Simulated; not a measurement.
# Property card for Nb₃Al

The calculation used DFT PBE, scalar-relativistic, plane waves, PAW.

Settings: cutoff 420 eV, Γ-centred mesh 8×8×8 on the computed 8-atom cell, Gaussian smearing of 0.10 eV; no spin polarisation.

The structure is relaxed at this level of theory with its symmetry kept. Whether it is the stable form of this composition wasn't checked.

```cif
data_structure
_symmetry_space_group_name_H-M 'Pm-3n'
_symmetry_Int_Tables_number 223
_cell_length_a 5.1966
_cell_length_b 5.1966
_cell_length_c 5.1966
_cell_angle_alpha 90.000
_cell_angle_beta 90.000
_cell_angle_gamma 90.000
_cell_volume 140.33
loop_
_atom_site_label
_atom_site_type_symbol
_atom_site_symmetry_multiplicity
_atom_site_Wyckoff_symbol
_atom_site_fract_x
_atom_site_fract_y
_atom_site_fract_z
_atom_site_occupancy
Al1 Al 2 a 0.00000 0.00000 0.00000 1
Nb1 Nb 6 c 0.25000 0.00000 0.50000 1
```

(1) Formation energy from the elements' standard states (uncorrected)?

(2) Density of states at the Fermi level?

(3) Löwdin character within 0.5 eV of the Fermi level?

(4) Bader charges (e)?

Results:

(1) -0.185 eV/atom.

(2) 14.89 states/eV per cell.

(3) Nb 4d 84 %, Al 3p 8 %.

(4) Al (2 in the cell) -0.13, Nb (6 in the cell) 0.04.

Cost: 1 run of about 1.1 core-minutes, on Intel Xeon 6975P-C (Granite Rapids) (shared hosts).